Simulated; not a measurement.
CO2:

```
O C
1.0
    -1.97473    1.97473    3.01406
     1.97473   -1.97473    3.01406
     1.97473    1.97473   -3.01406
O C
4 2
Cartesian
  1.3223 0.9874 3.7676
  0.6525 0.9874 0.7535
  2.9621 0.6525 -0.7535
  -0.9874 1.3223 2.2605
  0.0000 0.0000 0.0000
  0.0000 1.9747 1.5070
```

The cell comes from a database or a generator and needn't be the stable form of this composition.

Base run:

* Program: an electronic-structure code
* Functional: PBEsol
* Potentials or basis: all-electron LAPW, scalar-relativistic
* Cutoff: 556 eV
* Density cutoff: 2226 eV
* Basis error allowed: 0.002 eV/atom
* k mesh: 9 × 9 × 9
* Occupations: fermi-dirac, width 0.05 eV
* Spin: no spin polarisation

Its results: band gap on the k mesh 7.58 eV, indirect (least direct gap 8.04 eV); pressure -6.3 GPa; largest force 0.192 eV/Å.

Q: After a change of settings the same cell gave: band gap on the k mesh 7.45 eV, indirect (least direct gap 7.93 eV); pressure -13.4 GPa; largest force 0.502 eV/Å. Which change was it?
A. functional from PBEsol to LDA
B. basis error allowed from 0.002 eV/atom to 0.001 eV/atom
C. functional from PBEsol to r2SCAN

A: A.

LDA binds more tightly than PBEsol, so the same cell stands under less pressure.

Not every run made on this cell is shown here.

Wall times with 6 atoms in the input: PBEsol single point, 31 s; PBEsol band structure, 63 s; LDA band structure, 68 s; r2SCAN band structure, 75 s. They ran on 4 threads of Arm Neoverse V2 or Intel Xeon at 2.5 GHz (Skylake/Cascade Lake). The times give a sense of scale, and aren't a controlled comparison. The hosts were shared with other jobs. The program was a development build.
